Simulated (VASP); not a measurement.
Set up this calculation in VASP 6.6.1, as the native input.

```
Task                               : single point
Functional                         : PBE0(alpha)
Potentials or basis                : VASP PAW PBE potentials, release 64 (Ca_sv, F)
Cutoff                             : 520 eV
k mesh                             : 4 × 4 × 5
Occupations                        : fermi-dirac, width 0.05 eV
Spin                               : no spin polarisation
Share of exact exchange            : 0.3
Grid for exact exchange (PRECFOCK) : Fast
Exchange at q = 0                  : truncated
Further INCAR settings             : ALGO = Normal; EDIFF = 1e-06
```

Crystal: CaF2.

```
Ca F
1.0
     3.74957    0.00000    0.00000
     0.00000    3.74957    0.00000
     0.00000    0.00000    3.02289
Ca F
1 2
Direct
  0.00000 0.00000 0.50000
  0.50000 0.00000 0.00000
  0.00000 0.50000 0.00000
```

The cell comes from a database or a generator and needn't be the stable form of this composition.

One way to write it, as run:

POSCAR

```
CaF2
1.0
    3.7495730000      0.0000000000      0.0000000000
    0.0000000000      3.7495730000      0.0000000000
    0.0000000000      0.0000000000      3.0228940000
Ca F
1 2
Direct
    0.0000000000      0.0000000000      0.5000000000
    0.5000000000      0.0000000000      0.0000000000
    0.0000000000      0.5000000000      0.0000000000
```

INCAR.step1

```
  ALGO = Normal
  EDIFF = 1E-5
  ENCUT = 520
  GGA = PE
  ISIF = 2
  ISMEAR = -1
  LASPH = True
  LCHARG = False
  LREAL = False
  LWAVE = True
  NELM = 80
  PREC = Accurate
  SIGMA = 0.05
```

INCAR.step2

```
  AEXX = 0.3
  ALGO = Normal
  EDIFF = 1E-6
  ENCUT = 520
  GGA = PE
  HFRCUT = -1
  ISIF = 2
  ISMEAR = -1
  ISTART = 1
  LASPH = True
  LCHARG = False
  LHFCALC = True
  LREAL = False
  LWAVE = False
  NELM = 80
  PREC = Accurate
  PRECFOCK = Fast
  SIGMA = 0.05
```

KPOINTS

```
k-points
0
Gamma
  4 4 5
```

Potentials or basis: VASP PAW PBE potentials, release 64 (Ca_sv, F).

Launch:

```bash
$ cat potpaw_PBE.64/Ca_sv/POTCAR potpaw_PBE.64/F/POTCAR > POTCAR
$ cp INCAR.step1 INCAR
$ mpirun -np 1 vasp_std > vasp.out
$ cp INCAR.step2 INCAR
$ mpirun -np 1 vasp_std > vasp.out
```

Results of the run:

```yaml
Pressure: -2.3 GPa
Band_gap_on_the_k_mesh: 8.89 eV, indirect (least direct gap 9.46 eV)
```

Caveat: the PAW data sets were made with another functional, which shifts forces and pressure a little; an odd mesh through Γ misses points on the zone boundary, where band edges often lie.

It took 5.3 min on 1 thread of Intel(R) Xeon(R) 6975P-C (Granite Rapids), on a shared host, peak memory 0.16 GiB.
